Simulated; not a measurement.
What DFT gives for Na4HgP2

```yaml
crystal:
  lattice:
    - [5.07201, 0.00000, 0.00000]
    - [-2.53600, 4.39249, 0.00000]
    - [0.00000, -2.92832, 8.59074]
  atoms:
    - { symbol: Na, position: [0.20750, 0.41500, 0.62250] }
    - { symbol: Na, position: [0.79250, 0.58500, 0.37750] }
    - { symbol: Hg, position: [0.00000, 0.00000, 0.00000] }
    - { symbol: P, position: [0.09330, 0.18660, 0.27990] }
    - { symbol: P, position: [0.90670, 0.81340, 0.72010] }
    - { symbol: Na, position: [0.40190, 0.80380, 0.20570] }
    - { symbol: Na, position: [0.59810, 0.19620, 0.79430] }
```

Level: PBE, no spin polarisation; 420 eV; 6×6×6 Γ-centred mesh; fermi-dirac occupations (width 0.1 eV); the program, fixed geometry.

Give the Bader charges.

Bader charges in e: Na +0.79, Hg -0.28, P -1.44. In the mean Na gives up most and P takes most.

Metal or insulator? Give the gap.

The gap is 0.87 eV, indirect (the least direct gap found is 1.01 eV).

What does the stress say?

The pressure is -0.4 GPa (compression positive), so with the atoms held at these fractions the cell is close to zero pressure.

Which atom feels the largest force, and which way?

The largest is on P4 (and as large on other atoms): 0.06 eV/Å, components (0.00, 0.00, 0.06). It makes 180° with the line to a nearest neighbour, Hg3 at 2.40 Å, pointing away from it.

Origin: a database entry at a rescaled volume. Caveats: no spin-orbit coupling, which can shift this gap by tenths of an eV.

Run time: the run behind this (7 atoms in its input) took 83 s of wall time on one thread (processor not recorded). The program was a development build.
